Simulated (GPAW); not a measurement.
Wanted: an ASE script for a GPAW 26.7.0 run.

```
Task                : relaxation of cell and atoms
Functional          : RPBE
Potentials or basis : the program's PAW data sets (release 1.2.1) made for this functional
Cutoff              : 800 eV
Basis               : pw
k mesh              : 5 × 5 × 4
Occupations         : fermi-dirac, width 0.05 eV
Spin                : collinear spin, ferromagnetic start
Starting moments    : [0.5, 0.0, 0.0] μB
Target pressure     : -2 GPa
convergence         : density=1e-06 energy=1e-06 eigenstates=1e-10
Maxiter             : 150
Optimizer           : BFGS
Fmax                : 0.01 eV/Å
Max steps           : 40
Target pressure     : -2 GPa
```

The structure of HfB2 lies in POSCAR:

```
HfB2
1.0
    3.1621090000     -0.0187970000      0.0401520000
   -1.5973330000      2.7251910000      0.0157900000
    0.0445000000      0.0458990000      3.4614570000
Hf B
1 2
Direct
    0.0000000000      0.0000000000      0.0000000000
    0.6666666667      0.3333333333      0.5000000000
    0.3333333333      0.6666666667      0.5000000000
```

The cell isn't the ideal one: cell strained at random at fixed volume.

One way to write it, as run:

run.py

```python
from ase.filters import FrechetCellFilter
from ase.io import read, write
from ase.optimize import BFGS
from ase.units import GPa
from gpaw import GPAW, PW

atoms = read('POSCAR')
atoms.set_initial_magnetic_moments([0.5, 0.0, 0.0])

calc = GPAW(mode=PW(800),
            xc='RPBE',
            kpts={'size': (5, 5, 4), 'gamma': True},
            occupations={'name': 'fermi-dirac', 'width': 0.05},
            nbands=20,
            convergence={'density': 1e-06, 'energy': 1e-06, 'eigenstates': 1e-10},
            maxiter=150,
            txt='gpaw.txt')
atoms.calc = calc
opt = BFGS(FrechetCellFilter(atoms, scalar_pressure=-2 * GPa), trajectory='relax.traj', logfile='-')
done = opt.run(fmax=0.01, steps=40)
calc.write('gs.gpw')
write('result.traj', atoms)
print('Converged:', done)
print('Cell:', atoms.cell.cellpar().round(4))
print('Volume:', round(atoms.get_volume(), 4))
print(atoms.get_scaled_positions().round(5))
```

Potentials or basis: the program's PAW data sets (release 1.2.1) made for this functional, pw.

The run is started by

```sh
$ OMP_NUM_THREADS=1 python run.py
```

Results of the run:

| Item | Value |
| --- | --- |
| Relaxed volume | 10.25 Å³/atom |
| Relaxed cell | a = 3.178 Å, b = 3.178 Å, c = 3.516 Å, α = 90.00°, β = 90.00°, γ = 120.00° |
| Space group after relaxing (to 0.05 Å) | P6/mmm (No. 191) |
| Energy change on relaxing (the enthalpy is what falls) | -18.7 meV/atom |
| Ionic steps | 10 |
| Pressure after relaxing | -2.0 GPa |
| Band gap on the k mesh | none (metal or under the smearing width) |
| Net moment | 0.00 μB per cell |

Caveat: the k mesh is coarse (spacing up to 0.46 Å⁻¹), so the values aren't converged; each step starts from the last one's moments, so a moment once lost doesn't come back; the real-space grid changes only in steps as the cell moves.

Run time: 8.4 min on 1 thread of Arm Neoverse V1, with other jobs on the host, peak memory 0.37 GiB.
